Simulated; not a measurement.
MnCuO2 (C2/m); spiral at 0.333 of the way from Γ to Y_2.

```
Mn Cu O
1.0
     2.76500   -1.44200    0.00000
     2.76500    1.44200    0.00000
    -1.48671    0.00000    5.70755
Mn Cu O
1 1 2
Direct
  0.00000 0.00000 0.00000
  0.50000 0.50000 0.50000
  0.41600 0.41600 0.14300
  0.58400 0.58400 0.85700
```

The source of the geometry is a structure from COD that may be a prediction; atoms and cell stay fixed.

Settings: LDA, 12×12×5 k mesh, Fermi–Dirac smearing of 0.05 eV, spiral q = (-0.1667, -0.1667, 0.0000). PAW means the program on its default frozen-core files. Site moments are integrated in spheres about the atoms. Start moments (μB): Mn1 2.7.

Iteration by iteration:

```tsv
iteration	Harris–Foulkes energy less the last (meV)	density residual (eV)	∫|m| (μB)
1	-1935.583	2.4e+01	1.8876
2	-100.181	4.2e+00	2.7488
3	223.549	2.7e-01	2.9262
4	181.011	1.5e-01	3.0658
5	118.139	3.7e-02	3.2060
6	91.238	3.8e-02	3.3110
7	69.365	1.1e-02	3.3356
8	44.539	2.4e-03	3.3967
9	31.768	9.3e-04	3.4390
10	21.101	7.9e-04	3.4718
11	11.775	5.3e-04	3.4903
12	0.182	1.6e-03	3.5480
13	-0.309	2.7e-03	3.5674
14	-0.026	1.5e-04	3.5662
15	0.001	9.5e-06	3.5668
16	0.000	3.3e-06	3.5669
17	0.000	1.6e-07	3.5667
18	0.000	8.4e-08	3.5667
19	0.000	5.0e-08	3.5667
20	0.000	2.4e-06	3.5666
21	0.000	5.1e-08	3.5667
```

Site moments (μB): Mn1 2.70, Cu2 0.01, O3 0.06, O4 0.06. Cell moment 3.49 μB in the turning frame.

The PAW files were made with PBE; the program remakes their cores once for the run's functional and then keeps them frozen. The runs typed with the search for lower states off end where their start leads. The magnetic state is the one that this cell and start allow. It needn't be the compound's measured order, which may need a larger cell or be absent.

Run time: the run behind this (4 atoms in its input) took 2.1 min of wall time on 2 threads of Intel Xeon Platinum 8375C (Ice Lake), with a peak memory of 1 GiB. Launch command: `dft run input.yaml --threads 2 --pin off --max-ram 6144MiB --backend cpu --events-out ev --progress --plain --runs-dir out`. The host was shared, and the program was a development build.
